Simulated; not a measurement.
**TiAu: the effect of functional**

TiAu:

```
CELL_PARAMETERS angstrom
2.98648 0.00000 0.00000
-1.49324 2.58636 0.00000
0.00000 0.00000 4.55402
ATOMIC_POSITIONS crystal
Au 0.33333 0.66667 0.50000
Ti 0.00000 0.00000 0.00000
```

Measurements of this composition are mostly on another form, of space group No. 51.

Alike in all runs:

```yaml
Program: an electronic-structure code
Task: band structure
Potentials_or_basis: all-electron LAPW, scalar-relativistic
Basis_error_allowed: 0.001 eV/atom
k_mesh: 10 × 10 × 6
Occupations: fermi-dirac, width 0.05 eV
Spin: no spin polarisation
```

Task: One run gave: pressure -1.2 GPa. Which functional did it use?
A. PBE
B. PBEsol
C. LDA

Result: A.

```csv
functional,cutoff,pressure (GPa)
PBE,238 eV (chosen from the basis error),-1.2
LDA,237 eV (chosen from the basis error),-11.4
PBEsol,238 eV (chosen from the basis error),-7.3
```

Timing: 3 timed runs behind this (inputs of 2 atoms) took 22 s of wall time each, on one thread of Intel Xeon Platinum 8488C (Sapphire Rapids). The hosts were shared with other jobs. The program was a development build.
